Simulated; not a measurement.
## V₂N (P-31m), an elastic constant from a strain scan

Level of theory: DFT PBE, scalar-relativistic, plane waves, PAW. The runs took a 420 eV cutoff, a Γ-centred 12×12×10 mesh and Gaussian smearing (0.15 eV). No spin polarisation. Energies are free energies at this smearing, counted from the undisturbed cell; pressure is positive in compression.

Zero of the scan (relaxed at this level; with this scan's settings it stands at 0.1 GPa; it needn't be the usual structure):

```yaml
crystal:
  lattice:
    - [4.90081, 0.00000, 0.00000]
    - [-2.45041, 4.24423, 0.00000]
    - [0.00000, 0.00000, 4.53635]
  atoms:
    - { symbol: V, position: [0.66438, 0.00000, 0.75299] }
    - { symbol: V, position: [0.66438, 0.66438, 0.24701] }
    - { symbol: V, position: [0.00000, 0.33562, 0.24701] }
    - { symbol: V, position: [0.00000, 0.66438, 0.75299] }
    - { symbol: V, position: [0.33562, 0.33562, 0.75299] }
    - { symbol: V, position: [0.33562, 0.00000, 0.24701] }
    - { symbol: N, position: [0.00000, 0.00000, 0.00000] }
    - { symbol: N, position: [0.33333, 0.66667, 0.50000] }
    - { symbol: N, position: [0.66667, 0.33333, 0.50000] }
```

The cell is strained by ε times the Voigt pattern (0, 0, 0, 0, 0, 1) (xx, yy, zz, yz, xz, xy; engineering shear) with fractional coordinates fixed. The cell holds 9 atoms in V0 = 94.36 Å³. The stress column is τ = (1/V0) dE/dε, got from the stress tensor σ (compression positive) at each point as −det(1 + εP) σ : P(1 + εP)⁻¹, with P the pattern as a tensor.

| ε | ΔE (meV/atom) | τ (GPa) |
| --- | --- | --- |
| -0.0350 | 6.239 | -5.450 |
| -0.0300 | 4.584 | -4.671 |
| -0.0200 | 2.038 | -3.114 |
| -0.0100 | 0.508 | -1.557 |
| 0.0000 | 0.000 | 0.000 |
| 0.0100 | 0.508 | 1.557 |
| 0.0200 | 2.038 | 3.114 |
| 0.0300 | 4.584 | 4.671 |
| 0.0350 | 6.239 | 5.450 |
| 0.0400 | ? | ? |

Q: Which combination of elastic constants does this scan measure, and how large is it?

A: For small ε, τ = τ0 + Kε with K = pᵀCp, which for this pattern is C66 in the Cartesian frame shown. The parabola through τ at ε = -0.0100, 0 and 0.0100 has slope K = 156 GPa at zero. The energies per cell, E = NΔE, of the same two points give K = 2[E(ε₊)/ε₊ − E(ε₋)/ε₋]/[(ε₊ − ε₋)V0] = 155 GPa, in agreement. These are clamped-ion values.

Q: Predict the withheld row at ε = 0.0400 from the harmonic law, and compare.

A: ΔE = V0(τ0 ε + Kε²/2)/N = 8.150 meV/atom and τ = 6.23 GPa. The calculation gives 8.150 meV/atom and 6.23 GPa, a miss of 0.01 meV/atom at most, so the harmonic law still holds here.

Forces appear on the atoms along this scan, and letting them relax would lower the energy and soften the response. In a metal these slopes depend on the k mesh and the smearing.

Cost: 6 runs of about 19 core-minutes in all, on Intel Xeon Processor @ 2.70GHz (shared hosts).